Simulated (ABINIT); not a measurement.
Runs of ABINIT 10.8.3 (patched build) on Ag2S. It takes space group Fm-3m (No. 225, cubic). Conventional cell: a = 6.248 Å, b = 6.248 Å, c = 6.248 Å, α = 90.00°, β = 90.00°, γ = 90.00°. Around Ag (site symmetry -43m) lie 4 S at 2.71 Å. S (site symmetry m-3m) has 8 Ag at 2.71 Å as nearest neighbours. The cell is a database's computed one.

```csv
task,level,potentials or basis,k mesh,cutoff (eV),fine-grid cutoff,mesh quality,gap on the mesh (eV),pressure (GPa),V0 of scaled cells (Å³/atom),B0 (GPa)
equation of state,revPBE,JTH PAW PBE v2.0,7 × 7 × 7,544,1088.46 eV,not flagged,-,-,20.98,(d)
single point,PBEsol,JTH PAW PBE v2.0,3 × 3 × 3,544,1088.46 eV,coarse,none,(b),-,-
equation of state,PBE+D3(BJ),JTH PAW PBE v2.0,7 × 7 × 7,544,1088.46 eV,not flagged,-,-,19.20,74
band structure,revPBE,JTH PAW PBE v2.0,7 × 7 × 7,544,1088.46 eV,not flagged,none,(c),-,-
equation of state,PBE,JTH PAW PBE v2.0,7 × 7 × 7,544,1088.46 eV,not flagged,-,-,20.25,64
band structure,PBE,JTH PAW PBE v2.0,7 × 7 × 7,544,1088.46 eV,not flagged,none,-0.3,-,-
single point,LDA,JTH PAW LDA v2.0,4 × 4 × 4,544,1088.46 eV,coarse,none,-7.7,-,-
single point,PBE,JTH PAW PBE v2.0,6 × 6 × 6,544,1088.46 eV,not flagged,none,-0.3,-,-
band structure,AM05,JTH PAW PBE v2.0,7 × 7 × 7,544,1088.46 eV,not flagged,none,(a),-,-
band structure,RPBE,JTH PAW PBE v2.0,7 × 7 × 7,544,1088.46 eV,not flagged,none,2.7,-,-
```

Alike in all rows: no spin polarisation; cell as given; smearing fermi-dirac 0.05 eV.

**Question.** Estimate the missing entries.

**Answer.** (a) -4.5; (b) -4.2; (c) 1.8; (d) 56.

Caveats: some runs use coarse meshes; the PAW data sets were made with another functional, which shifts forces and pressure a little (some runs); pressures at fixed basis lie under the slope of the energies (some runs).

A k mesh can miss the band edges, and the runs leave out spin-orbit coupling on Ag.

A gap of «none» marks a metal or a gap under the smearing width.

Timing: 10 timed runs behind this (inputs of 3 atoms) took 7.4 s to 2.8 min of wall time each (median 97 s), on one thread of Arm Neoverse V1 or Arm Neoverse V2. Of these: LDA single point, 7.4 s; PBE single point, 19 s; revPBE band structure, 96 s; AM05 band structure, 97 s; PBE equation of state, 2.3 min; revPBE equation of state, 2.8 min. Launch command: `abinit run.abi > log 2>&1`. Each time covers all that its run computed. The hosts were shared with other jobs.
